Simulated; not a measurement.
# ZrO2 under changes of volume

One of the cells (11.730 Å³/atom); the others are scaled copies at fixed shape and fractional positions:

```
Zr O
1.0
     5.14870    0.00000    0.00000
     0.00000    5.20230    0.00000
    -0.84776    0.00000    5.25516
Zr O
4 8
Direct
  0.27620 0.46030 0.70900
  0.72380 0.96030 0.79100
  0.72380 0.53970 0.29100
  0.27620 0.03970 0.20900
  0.06940 0.16850 0.84630
  0.93060 0.66850 0.65370
  0.93060 0.83150 0.15370
  0.06940 0.33150 0.34630
  0.44900 0.74410 0.97920
  0.55100 0.24410 0.52080
  0.55100 0.25590 0.02080
  0.44900 0.75590 0.47920
```

| Item | Value |
| --- | --- |
| Program | unnamed code |
| Functional | PBEsol |
| Dispersion | D4 |
| Potentials or basis | built-in PAW |
| Cutoff | 420 eV (not typed: the program's choice for these potentials) |
| k mesh | 5 × 5 × 5 |
| Occupations | fermi-dirac, width 0.05 eV |
| Spin | no spin polarisation |

```tsv
volume (Å³/atom)	energy over the lowest point (meV/atom)	pressure (GPa)	gap on the mesh (eV)	largest force (eV/Å)
11.026	?	?	?	?
11.261	5.43	6.4	3.77	0.284
11.495	0.00	1.1	3.69	0.182
11.730	1.92	-3.7	3.62	0.153
11.965	10.51	-8.0	3.55	0.209
12.199	25.09	-11.8	3.48	0.298
12.434	45.02	-15.3	3.41	0.391
```

Task: What does the run at 11.026 Å³/atom give?

Result: Energy over the lowest point 19.11 meV/atom; pressure 12.3 GPa; gap on the mesh 3.84 eV; largest force 0.418 eV/Å.

Worked out: A Birch-Murnaghan fit of order 3 (a polynomial in V^(-2/3)) to the other rows has its minimum at 11.55 Å³/atom with B0 = V·E''(V) = 243 GPa and B' = 4.3 at fixed shape and positions, which overstates the stiffness. It gives 19.16 meV/atom at 11.026 Å³/atom, against the run's 19.11, and -dE/dV = 12.4 GPa, against 12.3. A straight line through the other rows of the gap, of slope -3.6 eV per unit of ln V, extrapolates to 3.84 eV, against the run's 3.84.

Energies are extrapolated to zero smearing.

Caveats: odd divisions of the mesh miss points on the zone boundary, where band edges often lie, so the gap on the mesh can be too wide; the PAW data sets come from PBE, with cores solved anew for the run's functional, which leaves a small shift of forces and pressure.

A mesh can miss the band edges. Spin-orbit coupling on Zr is left out.

Timing: 7 timed runs behind this (PBEsol+D4 single point; inputs of 12 atoms) took 13 to 18 s of wall time each (median 17 s), on 2 threads of Arm Neoverse V1. Launch command: `dft run input.yaml --threads 2 --pin off --max-ram 5120MiB --backend cpu --events-out ev --progress --plain --runs-dir out`. The hosts were shared, so the times are rough. The program was a development build.
